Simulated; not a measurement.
The system is EuS.

```
Eu S
1.0
     0.00000    2.97850    2.97850
     2.97850    0.00000    2.97850
     2.97850    2.97850    0.00000
Eu S
1 1
Direct
  0.00000 0.00000 0.00000
  0.50000 0.50000 0.50000
```

Base run:

```yaml
Program: an electronic-structure code
Functional: PBEsol
Potentials_or_basis: built-in PAW
Cutoff: "420 eV (not typed: the program's choice for these potentials)"
k_mesh: 8 × 8 × 8
Occupations: gaussian, width 0.05 eV
Spin: collinear spin, ferromagnetic start
Starting_moments: "[7.0, 0.0] μB"
```

Its results: band gap on the k mesh none (metal or under the smearing width); pressure -5.4 GPa; net moment 6.99 μB per cell; site moments Eu +6.75; S -0.06 μB.

Task: The run is repeated on the same cell with these changes: functional from PBEsol to RPBE. What comes out?

Result: Band gap on the k mesh none (metal or under the smearing width); pressure -0.2 GPa; net moment 7.00 μB per cell; site moments Eu +6.77; S -0.07 μB.

RPBE binds less tightly than PBEsol, so the same cell stands under more pressure.

Caveats: spin-orbit coupling is left out, which moves the levels of the heavy elements; a cell with one magnetic atom can't hold antiferromagnetic order, which such compounds often take; without U or exact exchange the f levels are misplaced, which can close gaps and shift moments and volumes; the PAW data sets come from PBE, with cores solved anew for the run's functional, which leaves a small shift of forces and pressure.

Wall time of the runs with 2 atoms in the input: RPBE single point, 5.1 s; PBEsol single point, 5.2 s. They ran on 2 threads of Intel Xeon Platinum 8488C (Sapphire Rapids). Launch command: `dft run input.yaml --threads 2 --pin off --max-ram 5632MiB --backend cpu --events-out ev --progress --plain --runs-dir out`. This isn't a like-for-like benchmark. The hosts were shared, so the times are rough. The program was a development build.
